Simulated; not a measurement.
**What DFT gives for SbIrS**

```
Ir Sb S
1.0
     6.07723    0.00000    0.00000
     0.00000    6.07723    0.00000
     0.00000    0.00000    6.07723
Ir Sb S
4 4 4
Direct
  0.99330 0.26120 0.00220
  0.00670 0.73880 0.50220
  0.50670 0.26120 0.50220
  0.49330 0.73880 0.00220
  0.37760 0.62760 0.37760
  0.62240 0.37240 0.87760
  0.12240 0.62760 0.87760
  0.87760 0.37240 0.37760
  0.62240 0.87240 0.62240
  0.37760 0.12760 0.12240
  0.87760 0.87240 0.12240
  0.12240 0.12760 0.62240
```

Level: r2SCAN, no spin polarisation; 500 eV; 4×4×4 Γ-centred mesh; gaussian occupations (width 0.0111 eV); the program, fixed geometry.

**Forces.** The largest is on Ir1 (and as large on other atoms): 3.63 eV/Å, components (1.62, -3.23, -0.35). It makes 128° with the line to a nearest neighbour, Sb6 at 2.47 Å.
**Stress.** The pressure is 6.2 GPa (compression positive), so with the atoms held at these fractions the cell would first expand; the forces are large, so a full relaxation may end otherwise.
**Contacts.** Ir–Sb at 2.47 Å: least valence density 0.68 e/Å³ and ELF 0.53 there. Ir–S at 2.57 Å: least valence density 0.45 e/Å³ and ELF 0.25 there. Sb–S at 2.58 Å: least valence density 0.47 e/Å³ and ELF 0.54 there. These are pseudo-fields; inside the PAW spheres they differ from the all-electron ones.
**Electronic structure.** The gap is 1.30 eV, indirect (the least direct gap found is 1.71 eV).

Origin: a database entry at a rescaled volume. Caveats: no spin-orbit coupling, which can shift this gap by tenths of an eV; forces this large suggest misplaced atoms in the database entry; atoms or cell far from equilibrium.

Time and hardware: the run behind this (12 atoms in its input) took 5.7 min on one thread (processor not recorded). The program was a development build.
